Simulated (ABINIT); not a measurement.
# Cu3Pd (Pm-3m) in ABINIT: a series of runs

One crystal, Cu3Pd, is run at these levels: LDA, PBEsol; tasks: single point.

Everything below comes from runs of ABINIT 10.8.3 (patched build). Logs are shortened: lines on timing, memory, paths and dates and some standing lists are left out, and cuts for length are marked. The log counts tension as positive stress, the text compression.

## Step 1: Starting point

Symmetry: Pm-3m, No. 221, cubic system. Conventional cell: a = 3.690 Å, b = 3.690 Å, c = 3.690 Å, α = 90.00°, β = 90.00°, γ = 90.00°. Pd (site symmetry m-3m) is surrounded by 12 Cu at 2.61 Å. Cu (site symmetry 4/mmm) has 4 Pd at 2.61 Å and 8 Cu at 2.61 Å as nearest neighbours.

## Step 2: Single point, LDA

run.abi

```
# Pseudopotentials
pp_dirpath "./"
pseudos "Pd.upf, Cu.upf"

# Structure
acell 6.9730893999 6.9730893999 6.9730893999
rprim
     1.0000000000     0.0000000000     0.0000000000
     0.0000000000     1.0000000000     0.0000000000
     0.0000000000     0.0000000000     1.0000000000
ntypat 2
znucl 46 29
natom 4
typat 1 2 2 2
xred
     0.0000000000     0.0000000000     0.0000000000
     0.5000000000     0.5000000000     0.0000000000
     0.5000000000     0.0000000000     0.5000000000
     0.0000000000     0.5000000000     0.5000000000

# Plane-wave basis
ecut 46.0

# k points
kptopt 1
ngkpt 5 5 5
nshiftk 1
shiftk 0.0 0.0 0.0

# Exchange and correlation
ixc 7

# Bands and occupations
nband 45
occopt 3
tsmear 0.00183747

# SCF cycle
nstep 100
tolvrs 1.0e-10

# Output
iomode 3
prtwf 0
prtden 0
prteig 0
prtebands 0
enunit 1
```

Potentials or basis: PseudoDojo NC SR LDA v0.4.1 standard.

The run is started by

```sh
> mpirun --bind-to none -np 4 abinit run.abi > log 2>&1
```

run.abo:

```text
.Version 10.8.3 of ABINIT
 Symmetries : space group Pm -3 m (#221); Bravais cP (primitive cubic)
================================================================================
 Values of the parameters that define the memory need of the present run
     intxc =       0    ionmov =       0      iscf =       7    lmnmax =       6
     lnmax =       6     mgfft =      45  mpssoang =       3    mqgrid =    3001
     natom =       4  nloc_mem =       1    nspden =       1   nspinor =       1
    nsppol =       1      nsym =      48    n1xccc =    2501    ntypat =       2
    occopt =       3   xclevel =       1
       mpw =        5057          nfft =       91125          nkpt =          10
================================================================================
================================================================================

--------------------------------------------------------------------------------
------------- Echo of variables that govern the present computation ------------
--------------------------------------------------------------------------------
 -outvars: echo values of preprocessed input variables --------
            acell      6.9730893999E+00  6.9730893999E+00  6.9730893999E+00 Bohr
              amu      1.06420000E+02  6.35460000E+01
             ecut      4.60000000E+01 Hartree
           enunit           1
              ixc           7
         kptrlatt        5    0    0      0    5    0      0    0    5
          kptrlen      3.48654470E+01
            natom           4
            nband          45
            ngfft          45      45      45
             nkpt          10
            nstep         100
             nsym          48
           ntypat           2
           occopt           3
           prtden           0
        prtebands           0
           prteig           0
            prtwf           0
          spgroup         221
           tolvrs      1.00000000E-10
           tsmear      1.83747000E-03 Hartree
            typat      1  2  2  2
           xangst      0.0000000000E+00  0.0000000000E+00  0.0000000000E+00
                       1.8449999988E+00  1.8449999988E+00  0.0000000000E+00
                       1.8449999988E+00  0.0000000000E+00  1.8449999988E+00
                       0.0000000000E+00  1.8449999988E+00  1.8449999988E+00
            xcart      0.0000000000E+00  0.0000000000E+00  0.0000000000E+00
                       3.4865446999E+00  3.4865446999E+00  0.0000000000E+00
                       3.4865446999E+00  0.0000000000E+00  3.4865446999E+00
                       0.0000000000E+00  3.4865446999E+00  3.4865446999E+00
             xred      0.0000000000E+00  0.0000000000E+00  0.0000000000E+00
                       5.0000000000E-01  5.0000000000E-01  0.0000000000E+00
                       5.0000000000E-01  0.0000000000E+00  5.0000000000E-01
                       0.0000000000E+00  5.0000000000E-01  5.0000000000E-01
            znucl       46.00000   29.00000

================================================================================

 chkinp: Checking input parameters for consistency.

================================================================================
== DATASET  1 ==================================================================

--- !DatasetInfo
iteration_state: {dtset: 1, }
dimensions: {natom: 4, nkpt: 10, mband: 45, nsppol: 1, nspinor: 1, nspden: 1, mpw: 5057, }
cutoff_energies: {ecut:  46.0, pawecutdg:  -1.0, }
electrons: {nelect:   7.50000000E+01, charge:   0.00000000E+00, occopt:   3.00000000E+00, tsmear:   1.83747000E-03, }
meta: {optdriver: 0, ionmov: 0, optcell: 0, iscf: 7, paral_kgb: 0, }
...

 Exchange-correlation functional for the present dataset will be:
  LDA: Perdew-Wang 92 LSD fit to Ceperley-Alder data - ixc=7
  J.P.Perdew and Y.Wang, PRB 45, 13244 (1992)

 Real(R)+Recip(G) space primitive vectors, cartesian coordinates (Bohr,Bohr^-1):
 R(1)=  6.9730894  0.0000000  0.0000000  G(1)=  0.1434085  0.0000000  0.0000000
 R(2)=  0.0000000  6.9730894  0.0000000  G(2)=  0.0000000  0.1434085  0.0000000
 R(3)=  0.0000000  0.0000000  6.9730894  G(3)=  0.0000000  0.0000000  0.1434085
 Unit cell volume ucvol=  3.3905933E+02 bohr^3
 Angles (23,13,12)=  9.00000000E+01  9.00000000E+01  9.00000000E+01 degrees

 getcut: wavevector=  0.0000  0.0000  0.0000  ngfft=  45  45  45
         ecut(hartree)=     46.000   => boxcut(ratio)=   2.06673

--- Pseudopotential description ------------------------------------------------
- pspini: atom type   1  psp file is ./Pd.upf
12 -1012 2 -1 1222                            pspcod,pspxc,lmax,lloc,mmax
     nproj     2     2     2

- pspini: atom type   2  psp file is ./Cu.upf
12 -1012 2 -1 1456                            pspcod,pspxc,lmax,lloc,mmax
     nproj     2     2     2

   6.86631773E+03                                ecore*ucvol(ha*bohr**3)
--------------------------------------------------------------------------------

================================================================================

--- !BeginCycle
iteration_state: {dtset: 1, }
solver: {iscf: 7, nstep: 100, nline: 4, wfoptalg: 0, }
tolerances: {tolvrs: 1.00E-10, }
...

     iter   Etot(hartree)      deltaE(h)  residm     vres2
 ETOT  1  -701.51586561381    -7.015E+02 4.026E-01 1.865E+03
 ETOT  2  -701.63249751965    -1.166E-01 1.936E-02 5.886E+03
 ETOT  3  -703.27574776421    -1.643E+00 1.085E-02 2.578E+02
 ETOT  4  -703.31684755636    -4.110E-02 1.844E-03 2.224E+02
 ETOT  5  -703.30837462028     8.473E-03 3.037E-04 2.705E+02
 ETOT  6  -703.35843169345    -5.006E-02 4.317E-04 7.302E+00
 ETOT  7  -703.35916344983    -7.318E-04 9.993E-05 2.546E+00
 ETOT  8  -703.35967880937    -5.154E-04 6.474E-05 4.968E-02
 ETOT  9  -703.35969036576    -1.156E-05 4.208E-05 3.207E-04
 ETOT 10  -703.35969042690    -6.114E-08 2.717E-05 9.305E-07
 ETOT 11  -703.35969042708    -1.818E-10 2.369E-05 3.823E-07
 ETOT 12  -703.35969042721    -1.311E-10 1.575E-05 1.909E-11

 At SCF step   12       vres2   =  1.91E-11 < tolvrs=  1.00E-10 =>converged.

 Cartesian components of stress tensor (hartree/bohr^3)
  sigma(1 1)=  3.72469929E-04  sigma(3 2)=  0.00000000E+00
  sigma(2 2)=  3.72469929E-04  sigma(3 1)=  0.00000000E+00
  sigma(3 3)=  3.72469929E-04  sigma(2 1)=  0.00000000E+00

--- !ResultsGS
iteration_state: {dtset: 1, }
comment   : Summary of ground state results
lattice_vectors:
- [  6.9730894,   0.0000000,   0.0000000, ]
- [  0.0000000,   6.9730894,   0.0000000, ]
- [  0.0000000,   0.0000000,   6.9730894, ]
lattice_lengths: [   6.97309,    6.97309,    6.97309, ]
lattice_angles: [ 90.000,  90.000,  90.000, ] # degrees, (23, 13, 12)
lattice_volume:   3.3905933E+02
convergence: {deltae: -1.311E-10, res2:  1.909E-11, residm:  1.575E-05, diffor: null, }
etotal    :  -7.03359690E+02
entropy   :   0.00000000E+00
fermie    :   3.79940296E-01
cartesian_stress_tensor: # hartree/bohr^3
- [  3.72469929E-04,   0.00000000E+00,   0.00000000E+00, ]
- [  0.00000000E+00,   3.72469929E-04,   0.00000000E+00, ]
- [  0.00000000E+00,   0.00000000E+00,   3.72469929E-04, ]
pressure_GPa:  -1.0958E+01
xred      :
- [  0.0000E+00,   0.0000E+00,   0.0000E+00, Pd]
- [  5.0000E-01,   5.0000E-01,   0.0000E+00, Cu]
- [  5.0000E-01,   0.0000E+00,   5.0000E-01, Cu]
- [  0.0000E+00,   5.0000E-01,   5.0000E-01, Cu]
cartesian_forces: # hartree/bohr
- [ -0.00000000E+00,  -0.00000000E+00,  -0.00000000E+00, ]
- [ -0.00000000E+00,  -0.00000000E+00,  -0.00000000E+00, ]
- [ -0.00000000E+00,  -0.00000000E+00,  -0.00000000E+00, ]
- [ -0.00000000E+00,  -0.00000000E+00,  -0.00000000E+00, ]
force_length_stats: {min:   0.00000000E+00, max:   0.00000000E+00, mean:   0.00000000E+00, }
...

 Integrated electronic density in atomic spheres:
 ------------------------------------------------
 Atom  Sphere_radius  Integrated_density
    1        2.00000         15.28694554
    2        2.00000         17.35816130
    3        2.00000         17.35816130
    4        2.00000         17.35816130
================================================================================

 ----iterations are completed or convergence reached----

 Mean square residual over all n,k,spin=   12.046E-08; max=  15.751E-06
 reduced coordinates (array xred) for    4 atoms
       0.000000000000      0.000000000000      0.000000000000
       0.500000000000      0.500000000000      0.000000000000
       0.500000000000      0.000000000000      0.500000000000
       0.000000000000      0.500000000000      0.500000000000
 rms dE/dt=  0.0000E+00; max dE/dt=  0.0000E+00; dE/dt below (all hartree)
    1       0.000000000000      0.000000000000      0.000000000000
    2       0.000000000000      0.000000000000      0.000000000000
    3       0.000000000000      0.000000000000      0.000000000000
    4       0.000000000000      0.000000000000      0.000000000000

 cartesian coordinates (angstrom) at end:
    1      0.00000000000000     0.00000000000000     0.00000000000000
    2      1.84499999875651     1.84499999875651     0.00000000000000
    3      1.84499999875651     0.00000000000000     1.84499999875651
    4      0.00000000000000     1.84499999875651     1.84499999875651

 cartesian forces (hartree/bohr) at end:
    1     -0.00000000000000    -0.00000000000000    -0.00000000000000
    2     -0.00000000000000    -0.00000000000000    -0.00000000000000
    3     -0.00000000000000    -0.00000000000000    -0.00000000000000
    4     -0.00000000000000    -0.00000000000000    -0.00000000000000
 frms,max,avg= 0.0000000E+00 0.0000000E+00   0.000E+00  0.000E+00  0.000E+00 h/b

 cartesian forces (eV/Angstrom) at end:
    1     -0.00000000000000    -0.00000000000000    -0.00000000000000
    2     -0.00000000000000    -0.00000000000000    -0.00000000000000
    3     -0.00000000000000    -0.00000000000000    -0.00000000000000
    4     -0.00000000000000    -0.00000000000000    -0.00000000000000
 frms,max,avg= 0.0000000E+00 0.0000000E+00   0.000E+00  0.000E+00  0.000E+00 e/A
 length scales=  6.973089399900  6.973089399900  6.973089399900 bohr
              =  3.689999997513  3.689999997513  3.689999997513 angstroms
 Fermi (or HOMO) energy (eV) =  10.33870   Average Vxc (eV)= -13.91515
 Eigenvalues (   eV  ) for nkpt=  10  k points:
 kpt#   1, nband= 45, wtk=  0.00800, kpt=  0.0000  0.0000  0.0000 (reduced coord)
-101.17517 -101.16430 -101.16430  -73.80124  -59.05949  -59.05949  -59.05949  -59.00327
 -59.00327  -59.00327  -58.99330  -58.99330  -58.99330  -39.61571  -39.61571  -39.61571
   1.48192    5.04608    5.04608    5.77575    5.77575    5.77575    5.89048    7.50473
   7.50473    7.50473    8.41705    8.41705    8.90520    9.02055    9.02055    9.02055
   9.38639    9.38639    9.80591    9.80591    9.80591   12.19471   12.19471   12.19471
  18.40358   18.40358   18.47163   22.20514   22.20514
 prteigrs : prtvol=0 or 1, do not print more k-points.

--- !EnergyTerms
iteration_state     : {dtset: 1, }
comment             : Components of total free energy in Hartree
kinetic             :  3.06086758719114E+02
hartree             :  1.97215893128668E+02
xc                  : -8.96246331144630E+01
Ewald energy        : -4.62431571132302E+02
psp_core            :  2.02510803257251E+01
local_psp           : -5.75002741709336E+02
non_local_psp       : -9.98540129463363E+01
internal            : -7.03359226728931E+02
'-kT*entropy'       : -4.63698279134595E-04
total_energy        : -7.03359690427210E+02
total_energy_eV     : -1.91393922060684E+04
band_energy         : -6.36801583041970E+01
...

 Cartesian components of stress tensor (hartree/bohr^3)
  sigma(1 1)=  3.72469929E-04  sigma(3 2)=  0.00000000E+00
  sigma(2 2)=  3.72469929E-04  sigma(3 1)=  0.00000000E+00
  sigma(3 3)=  3.72469929E-04  sigma(2 1)=  0.00000000E+00

-Cartesian components of stress tensor (GPa)         [Pressure= -1.0958E+01 GPa]
- sigma(1 1)=  1.09584436E+01  sigma(3 2)=  0.00000000E+00
- sigma(2 2)=  1.09584436E+01  sigma(3 1)=  0.00000000E+00
- sigma(3 3)=  1.09584436E+01  sigma(2 1)=  0.00000000E+00

== END DATASET(S) ==============================================================
================================================================================

 -outvars: echo values of variables after computation  --------
            acell      6.9730893999E+00  6.9730893999E+00  6.9730893999E+00 Bohr
           etotal     -7.0335969043E+02
            fcart     -0.0000000000E+00 -0.0000000000E+00 -0.0000000000E+00
                      -0.0000000000E+00 -0.0000000000E+00 -0.0000000000E+00
                      -0.0000000000E+00 -0.0000000000E+00 -0.0000000000E+00
                      -0.0000000000E+00 -0.0000000000E+00 -0.0000000000E+00
           strten      3.7246992879E-04  3.7246992879E-04  3.7246992879E-04
                       0.0000000000E+00  0.0000000000E+00  0.0000000000E+00
           xangst      0.0000000000E+00  0.0000000000E+00  0.0000000000E+00
                       1.8449999988E+00  1.8449999988E+00  0.0000000000E+00
                       1.8449999988E+00  0.0000000000E+00  1.8449999988E+00
                       0.0000000000E+00  1.8449999988E+00  1.8449999988E+00
             xred      0.0000000000E+00  0.0000000000E+00  0.0000000000E+00
                       5.0000000000E-01  5.0000000000E-01  0.0000000000E+00
                       5.0000000000E-01  0.0000000000E+00  5.0000000000E-01
                       0.0000000000E+00  5.0000000000E-01  5.0000000000E-01
 Calculation completed.
```

Wall time 29 s (4 MPI ranks of Arm Neoverse V2, shared host); peak memory 0.32 GiB.

Results:

```
Free energy                                           : -19139.3922 eV
Pressure                                              : -11.0 GPa
Band gap on the k mesh                                : none (metal or under the smearing width)
Valence electrons inside the program's atomic spheres : Pd 15.29; Cu 17.36
```

## Step 3: Single point, LDA

Changes to run.abi since step 2:

```diff
@@ -2,6 +2,6 @@
 pp_dirpath "./"
-pseudos "Pd.upf, Cu.upf"
+pseudos "Pd.LDA_PW-JTH.xml, Cu.LDA_PW-JTH.xml"
 
 # Structure
-acell 6.9730893999 6.9730893999 6.9730893999
+acell 3.69 3.69 3.69 Angstrom
 rprim
@@ -21,3 +21,4 @@
 # Plane-wave basis
-ecut 46.0
+ecut 22.0
+pawecutdg 44.0
 
@@ -35,3 +36,3 @@
 occopt 3
-tsmear 0.00183747
+tsmear 0.05 eV
 
@@ -39,3 +40,3 @@
 nstep 100
-tolvrs 1.0e-10
+tolvrs 1.0e-9
 
@@ -44,5 +45,9 @@
 prtwf 0
-prtden 0
 prteig 0
 prtebands 0
-enunit 1
+enunit 2
+prtvol 2
+prtden 1
+prtvha 1
+prtvclmb 1
+prtpot 1
```

Potentials or basis: JTH PAW LDA v2.0.

The run is started by

```sh
> mpirun --bind-to none -np 4 abinit run.abi > log 2>&1
```

It took 41 s on 4 MPI ranks of Arm Neoverse N1, shared host; peak memory 0.36 GiB.

Results (log left out):

| Quantity | Value |
| --- | --- |
| Free energy | -19684.7328 eV |
| Band gap on the k mesh | none (metal or under the smearing width) |
| Valence electrons inside the program's atomic spheres | Pd 17.03; Cu 17.37 |

Levels at points of the mesh, in eV from the Fermi level:
```csv
k point,band 34,band 35,band 36,band 37,band 38,band 39,band 40,band 41
"(0.00, 0.00, 0.00)",-0.98,-0.55,-0.55,-0.55,1.88,1.88,1.88,8.09
```

Caveat: the cutoff is too short for stress, so the log's stress isn't used.

## Step 4: Single point, PBEsol

run.abi

```
pp_dirpath "./"
pseudos "Pd.upf, Cu.upf"

acell 3.69 3.69 3.69 Angstrom
rprim
     1.0000000000     0.0000000000     0.0000000000
     0.0000000000     1.0000000000     0.0000000000
     0.0000000000     0.0000000000     1.0000000000
ntypat 2
znucl 46 29
natom 4
typat 1 2 2 2
xred
     0.0000000000     0.0000000000     0.0000000000
     0.5000000000     0.5000000000     0.0000000000
     0.5000000000     0.0000000000     0.5000000000
     0.0000000000     0.5000000000     0.5000000000

ecut 42.0

kptopt 1
ngkpt 5 5 5
nshiftk 1
shiftk 0.0 0.0 0.0

ixc -116133

nband 45
occopt 3
tsmear 0.00183747

nstep 100
tolvrs 1.0e-10

iomode 3
prtwf 0
prtden 0
prteig 0
prtebands 0
enunit 1
```

Potentials or basis: PseudoDojo NC SR PBEsol v0.4.1 standard.

The run is started by

```sh
> mpirun --bind-to none -np 4 abinit run.abi > log 2>&1
```

Run time: 85 s. Hardware: 4 MPI ranks of Intel Xeon at 2.50GHz (Skylake/Cascade Lake), shared host; peak memory 0.36 GiB.

Results (log left out):

| Quantity | Value |
| --- | --- |
| Free energy | -19136.4191 eV |
| Pressure | -6.2 GPa |
| Band gap on the k mesh | none (metal or under the smearing width) |
| Valence electrons inside the program's atomic spheres | Pd 15.29; Cu 17.34 |

Levels at points of the mesh, in eV from the Fermi level:
| k point | band 35 | band 36 | band 37 | band 38 | band 39 | band 40 |
| --- | --- | --- | --- | --- | --- | --- |
| (0.00, 0.00, 0.00) | -0.53 | -0.53 | -0.53 | 1.83 | 1.83 | 1.83 |

## Step 5: Summary

```tsv
level	potentials or basis	cutoff (eV)	fine-grid cutoff	gap on the mesh (eV)	pressure (GPa)
LDA	PseudoDojo NC SR LDA v0.4.1 standard	1252	-	none	-11.0
LDA	JTH PAW LDA v2.0	599	1197.3 eV	none	-
PBEsol	PseudoDojo NC SR PBEsol v0.4.1 standard	1143	-	none	-6.2
```

Alike in all rows: task single point; no spin polarisation; cell as given; k mesh 5 × 5 × 5; smearing fermi-dirac 0.05 eV.

Absolute energies hang on the potentials; compare differences alone.
